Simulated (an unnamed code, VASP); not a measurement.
# EuS: VASP beside the unnamed code

File INCAR:

```
SYSTEM = EuS
PREC = Accurate ; ENCUT = 520
EDIFF = 1E-7 ; ISMEAR = 0
SIGMA = 0.025 ; LREAL = .FALSE.
LASPH = .TRUE. ; NELM = 120
ALGO = Fast ; ISIF = 2
LWAVE = .FALSE. ; LCHARG = .FALSE.
ISPIN = 2 ; MAGMOM = 7 0
LORBIT = 11 ; LMAXMIX = 6
GGA = PE
```

The input KPOINTS:

```
Automatic mesh
0
G
  8 8 8
  0 0 0
```

Contents of POSCAR:

```
EuS
1.0
    0.0000000000      2.9785000000      2.9785000000
    2.9785000000      0.0000000000      2.9785000000
    2.9785000000      2.9785000000      0.0000000000
Eu S
1 1
Direct
    0.0000000000      0.0000000000      0.0000000000
    0.5000000000      0.5000000000      0.5000000000
```

File input.yaml:

```yaml
crystal:
  lattice:
    - [0.0, 2.9785, 2.9785]
    - [2.9785, 0.0, 2.9785]
    - [2.9785, 2.9785, 0.0]
  atoms:
    - { symbol: Eu, position: [0.0, 0.0, 0.0], spin: 7.0 }
    - { symbol: S, position: [0.5, 0.5, 0.5] }
hamiltonian:
  xc: pbe
  pseudopotentials: { kind: paw }
magnetization:
  spin_polarized: true
kpoints:
  mp_grid: { grid: [8, 8, 8] }
scf:
  occupations: { method: gaussian, width: 0.025 }
output:
  forces: true
  stress: true
  eigenvalues: true
  write_density: true
  write_potential: true
  elf: true
  volumetric_format: npy
```

Alike in both runs: task single point; functional PBE; k mesh 8 × 8 × 8; occupations gaussian, width 0.025 eV; collinear spin, ferromagnetic start.

```csv
,VASP,unnamed code
version,VASP 6.6.1,unnamed code
potentials or method,"VASP PAW PBE potentials, release 64 (Eu, S)",unnamed-code PAW
plane-wave cutoff (eV),520,420
valence electrons in the cell,23,23
```

The unnamed code gave:

| Item | Value |
| --- | --- |
| gap on the k mesh at the Fermi level (eV) | none |
| pressure (GPa) | -2.5 |
| net moment per atom (μB) | 3.49 |
| size of the moment on the site where the two differ most (μB) | 6.76 |

Problem. Which values does VASP return?

Solution. gap on the k mesh at the Fermi level (eV): none; pressure (GPa): -2.8; net moment per atom (μB): 3.49; size of the moment on the site where the two differ most (μB): 6.59.

Site moments also hang on the region over which each program counts them. A gap of «none» marks a metal or a gap that the smearing closes.

Caveats: spin-orbit coupling is left out, which moves the levels of the heavy elements; a cell with one magnetic atom can't hold antiferromagnetic order, which such compounds often take; without U or exact exchange the f levels are misplaced, which can close gaps and shift moments and volumes. With open d or f shells a metallic result of PBE can be an artefact of self-interaction; +U or a hybrid may open a gap. The state reached can hang on the start; a lower one may exist.

How long it took:

- unnamed code: 3.2 s of wall time on 2 threads of an Arm Neoverse V2, started by `dft run input.yaml --threads 2 --pin off --max-ram 5632MiB --backend cpu --events-out ev --progress --plain --runs-dir out`.

Each time is that of a single run on a shared host, so it is rough. A time includes anything else that the run computed. The unnamed code was a development build. These times show the scale of the cost.
